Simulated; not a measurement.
# AlRh, space group Pm-3m: a convergence test of the k-point mesh

Program: an electronic-structure code through its Python package.

The script reads `POSCAR`:
```text
AlRh
1.0
   2.97732247    0.00000000    0.00000000
   0.00000000    2.97732247    0.00000000
   0.00000000    0.00000000    2.97732247
Al Rh
1 1
Direct
   0.00000000    0.00000000    0.00000000
   0.50000000    0.50000000    0.50000000
```

`kconv_alrh.py`
```python
# -*- coding: utf-8 -*-
"""k-point test for AlRh."""

import dft as az
from ase.io import read
from tabulate import tabulate


def main():
    atoms = read("POSCAR", format="vasp")
    crystal = az.Crystal.from_ase(atoms)

    calculation = (
        crystal.calculation()
        .functional("r2scan", dispersion="d3bjatm")
        .occupations("fermi_dirac", width=0.05)
        .basis(600)
    )

    rows = []
    for value in [1.0, 0.6, 0.4, 0.3]:
        summary = calculation.kpoints(spacing=value).run(threads=1, backend="cpu").report
        rows.append((value, summary["free_energy_ev"] / len(summary["lattice"]["sites"]), summary["n_iterations"], summary["n_kpoints"]))

    print(tabulate(rows, headers=["spacing (1/A)", "F/atom (eV)", "iterations", "k-points"], floatfmt=".4f", tablefmt="simple"))

    # the last row is the reference
    for row in rows[:-1]:
        shift = 1000 * (row[1] - rows[-1][1])
        print(f"{row[0]}: {shift:+.2f} meV/atom" + ("  (within 2 meV)" if abs(shift) < 2 else ""))


if __name__ == "__main__":
    main()
```

```console
$ python kconv_alrh.py
  spacing (1/A)    F/atom (eV)    iterations    k-points
---------------  -------------  ------------  ----------
         1.0000     -3479.3548             7           4
         0.6000     -3479.1220             7          10
         0.4000     -3479.2052             7          20
         0.3000     -3479.2019             7          35
1.0: -152.90 meV/atom
0.6: +79.91 meV/atom
0.4: -3.32 meV/atom
```

Reading the output:
- The run is spin-unpolarised.
- Dispersion corrections can be off by several per cent in the lattices of metals, and by several GPa in the pressure at a fixed cell.
- This cell is a computed structure, which may not be the phase found in nature.
- Shifts are counted from the finest mesh, which is itself no proven limit.
- Cost: of the order of 6 core-seconds.

(A comment or docstring line of the script was reworded after the run, the code is as it ran; lines on the test bed's own set-up are left out of the output.)
